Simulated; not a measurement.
# La4Cu4SeS3O4: the band gap up the ladder of functionals

The task here is to estimate one member of a computed series from the others.

Code: an electronic-structure code. PAW datasets, plane waves. Spin-unpolarised throughout; all numbers are computed.

### Starting point

The cell was relaxed beforehand with r2SCAN.

Space group P4mm (No. 99), tetragonal; a = 5.661 Å, c = 8.598 Å in the conventional setting, 17.22 Å³ an atom. La has 4 O at 2.37 Å; La has 4 O at 2.36 Å; Cu has 3 S at 2.40 Å and 1 Se at 2.54 Å and 2 Cu at 2.68 Å; Se has 4 Cu at 2.54 Å.

Structure file:

Space group P4mm (No. 99). a = 5.661 Å, b = 5.661 Å, c = 8.598 Å, α = 90.00°, β = 90.00°, γ = 90.00°
| atom | site | symmetry | x | y | z |
| --- | --- | --- | --- | --- | --- |
| La | 1b | 4mm | 0.5000 | 0.5000 | 0.8491 |
| La | 1a | 4mm | 0.0000 | 0.0000 | 0.8514 |
| La | 2c | 2mm. | 0.0000 | 0.5000 | 0.1430 |
| Cu | 4d | ..m | 0.2371 | 0.7629 | 0.5055 |
| Se | 1b | 4mm | 0.5000 | 0.5000 | 0.3406 |
| S | 1a | 4mm | 0.0000 | 0.0000 | 0.3353 |
| S | 2c | 2mm. | 0.0000 | 0.5000 | 0.6583 |
| O | 4d | ..m | 0.2501 | 0.7499 | 0.9965 |

The first run:

Contents of input.yaml:

```yaml
crystal:
  lattice:
    - [5.6613515149, 0.0, 0.0]
    - [0.0, 5.6613515149, 0.0]
    - [0.0, 0.0, 8.5978751581]
  atoms:
    - { symbol: La, position: [0.5, 0.5, 0.8491184421] }
    - { symbol: La, position: [0.0, 0.0, 0.8513984754] }
    - { symbol: La, position: [0.0, 0.5, 0.1429898779] }
    - { symbol: La, position: [0.5, 0.0, 0.1429898779] }
    - { symbol: Cu, position: [0.2370729812, 0.7629270188, 0.5055403159] }
    - { symbol: Cu, position: [0.7629270188, 0.2370729812, 0.5055403159] }
    - { symbol: Cu, position: [0.2370729812, 0.2370729812, 0.5055403159] }
    - { symbol: Cu, position: [0.7629270188, 0.7629270188, 0.5055403159] }
    - { symbol: Se, position: [0.5, 0.5, 0.3406265985] }
    - { symbol: S, position: [0.0, 0.0, 0.3352784973] }
    - { symbol: S, position: [0.0, 0.5, 0.6582646115] }
    - { symbol: S, position: [0.5, 0.0, 0.6582646115] }
    - { symbol: O, position: [0.250091264, 0.749908736, 0.9964771861] }
    - { symbol: O, position: [0.749908736, 0.250091264, 0.9964771861] }
    - { symbol: O, position: [0.250091264, 0.250091264, 0.9964771861] }
    - { symbol: O, position: [0.749908736, 0.749908736, 0.9964771861] }
kpoints:
  mp_grid: { grid: [4, 4, 4] }
  band_path:
    path:
      - [[0.0, 0.0, 0.0], [8.574358287016e-52, 0.5, 7.236434439256e-69], [0.5, 0.5, 1.628966093574e-34], [0.0, 0.0, 0.0], [-3.284073729541e-51, 1.754065553943e-85, 0.5], [-3.284073729541e-51, 0.5, 0.5], [0.5, 0.5, 0.5], [-3.284073729541e-51, 1.754065553943e-85, 0.5]]
      - [[8.574358287016e-52, 0.5, 7.236434439256e-69], [-3.284073729541e-51, 0.5, 0.5]]
      - [[0.5, 0.5, 1.628966093574e-34], [0.5, 0.5, 0.5]]
    npoints: 10
hamiltonian:
  xc: pbe
scf:
  occupations: { method: fermi_dirac, width: 0.02 }
  n_extra_bands: 8
output:
  forces: true
  stress: true
  eigenvalues: true
```

Among the steps run: PBE band path; r2SCAN at the same geometry; HSE06; Single point with PBE+SOC; PBE0 at the same geometry.

One of the session's tables, all rows but one given; the rest of the session is left out.

| level | gap (eV) |
| --- | --- |
| PBE | 1.60 |
| r2SCAN | 1.91 |
| HSE06 | 2.85 |
| PBE+SOC | 1.59 |
| PBE0 | ? |

Q: Estimate the row for PBE0 from the others.

As computed: gap (eV): 3.56. In the column «gap (eV)» it is the highest.

Meshes: PBE 4×4×4, r2SCAN 4×4×4, HSE06 4×4×2, PBE+SOC 4×4×4, PBE0 4×4×2

Against HSE06, PBE is short by 1.25 eV, at 56 % of it, and r2SCAN 67 %. PBE0 lies 0.71 eV above HSE06, which differs from it by screening the long-range exchange.

To keep in mind: Warnings in the runs' records: stress scf threshold loose, stress exchange threshold loose.

Time and hardware: 5 timed runs behind this (inputs of 16 atoms) took 17 s to 3 min of wall time each (median 25 s), on one NVIDIA H100 GPU, with 2 threads of AMD EPYC 7R13 (Zen 3). Of these: PBE band structure, 17 s; r2SCAN single point, 19 s; HSE06 single point, 2.7 min; PBE0 single point, 3 min. The times give a sense of scale, and aren't a controlled comparison. The hosts were shared, so the times are rough. The program was a development build.
